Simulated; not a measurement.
Write the native input for the program that does the following.

```yaml
Task: band structure
Functional: PBE0
Potentials_or_basis: built-in PAW
Cutoff: "420 eV (not typed: the program's choice for these potentials)"
k_mesh: 6 × 6 × 4
Occupations: fermi-dirac, width 0.05 eV
Spin: no spin polarisation
Path: "[[\"G\", \"M\", \"K\", \"G\", \"A\", \"L\", \"H\", \"A\"], [\"L\", \"M\"], [\"K\", \"H\"]]"
Points_for_each_segment_of_the_path: 4
```

CaH2O2 (Portlandite):

```
Ca O H
1.0
     3.58900    0.00000    0.00000
    -1.79450    3.10817    0.00000
     0.00000    0.00000    4.91100
Ca O H
1 2 2
Direct
  0.00000 0.00000 0.00000
  0.66667 0.33333 0.23410
  0.33333 0.66667 0.76590
  0.66667 0.33333 0.42850
  0.33333 0.66667 0.57150
```

These files were run (other wordings do the same):

input

```
crystal:
  lattice:
    - [3.589, 0.0, 0.0]
    - [-1.7945, 3.1081651742, 0.0]
    - [0.0, 0.0, 4.911]
  atoms:
    - { symbol: Ca, position: [0.0, 0.0, 0.0] }
    - { symbol: O, position: [0.6666666667, 0.3333333333, 0.2341] }
    - { symbol: O, position: [0.3333333333, 0.6666666667, 0.7659] }
    - { symbol: H, position: [0.6666666667, 0.3333333333, 0.4285] }
    - { symbol: H, position: [0.3333333333, 0.6666666667, 0.5715] }
hamiltonian:
  xc: pbe0
  pseudopotentials: { kind: paw }
kpoints:
  mp_grid: { grid: [6, 6, 4] }
  band_path:
    path:
      - [[0.0, 0.0, 0.0], [0.5, 0.0, 0.0], [0.3333333333, 0.3333333333, 0.0], [0.0, 0.0, 0.0], [0.0, 0.0, 0.5], [0.5, 0.0, 0.5], [0.3333333333, 0.3333333333, 0.5], [0.0, 0.0, 0.5]]
      - [[0.5, 0.0, 0.5], [0.5, 0.0, 0.0]]
      - [[0.3333333333, 0.3333333333, 0.0], [0.3333333333, 0.3333333333, 0.5]]
    npoints: 4
scf:
  occupations: { method: fermi_dirac, width: 0.05 }
  n_extra_bands: 12
output:
  forces: true
  stress: true
  eigenvalues: true
  fatbands: false
```

Results of the run:

```yaml
Pressure: 0.5 GPa
Largest_force: 0.292 eV/Å
Band_gap_on_the_k_mesh: 6.73 eV, direct
Band_gap_along_the_path: 6.73 eV, direct
```

Caveat: the pressure holds a Pulay correction of +0.4 GPa for the finite cutoff; the PAW data sets come from PBE, with cores solved anew for the run's functional, which leaves a small shift of forces and pressure; the thresholds are loose for stress.

Wall time 35 s on 1 × NVIDIA H100 80GB HBM3 with 2 threads of AMD EPYC 7R13 Processor (Zen 3), on a shared host, peak memory 2.2 GiB.
